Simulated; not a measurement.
Zr2Au: convergence with xc grid

Zr2Au:

```
Au Zr
1.0
    -1.63600    1.63600    5.75000
     1.63600   -1.63600    5.75000
     1.63600    1.63600   -5.75000
Au Zr
1 2
Direct
  0.00000 0.00000 0.00000
  0.66000 0.66000 0.00000
  0.34000 0.34000 0.00000
```

```yaml
Program: an electronic-structure code
Task: convergence study
Functional: PBEsol
Potentials_or_basis: built-in PAW
Cutoff: "420 eV (not typed: the program's choice for these potentials)"
k_mesh: 10 × 10 × 10
Occupations: cold, width 0.05 eV
Spin: spin-orbit coupling, no magnetisation
```

These are the settings of the first run; the series varies xc grid, with any setting tied to it.

Hardware: 2 threads of Arm Neoverse V2, on a shared host.

```tsv
xc grid	energy less the tightest run, at zero smearing (meV/atom)	SCF cycles	CPU time (s)	peak memory (GiB)
1	0.00	10	69	0.81
2	0.00	10	68	0.81
3	0.00	10	69	0.83
4	0.00	10	70	0.87
5	0.00	10	72	0.91
```

Against the tightest run, the energy stays within 1 meV/atom from 1 on. The tightest run that finished is the yardstick and may itself not be fully converged.
